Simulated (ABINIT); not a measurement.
TaC:

```
Ta C
1.0
     0.00000    2.22300    2.22300
     2.22300    0.00000    2.22300
     2.22300    2.22300    0.00000
Ta C
1 1
Direct
  0.00000 0.00000 0.00000
  0.50000 0.50000 0.50000
```

Base run:

```yaml
Program: ABINIT 10.8.3 (patched build)
Functional: revPBE
Potentials_or_basis: JTH PAW PBE v2.0
Cutoff: 544 eV
k_mesh: 10 × 10 × 10
Occupations: fermi-dirac, width 0.05 eV
Spin: no spin polarisation
```

Its results: band gap on the k mesh none (metal or under the smearing width); pressure 9.6 GPa.

The run is repeated on the same cell with these changes: functional from revPBE to rPW86PBE. What comes out?

Band gap on the k mesh none (metal or under the smearing width); pressure 16.0 GPa.

Caveats: spin-orbit coupling is left out, which moves the levels of the heavy elements; the PAW data sets were made with another functional, which shifts forces and pressure a little (some runs); so large a pressure means that the cell lies far from this level's equilibrium, or that cutoff or potentials fall short (some runs); the potentials were made for another functional, which shifts forces and pressure (some runs).

Wall-clock times with 2 atoms in the input: rPW86PBE band structure, 40 s; revPBE band structure, 42 s. They ran on one thread of Arm Neoverse V1. Launch command: `abinit run.abi > log 2>&1`. Each time covers all that its run computed. The hosts were shared with other jobs.
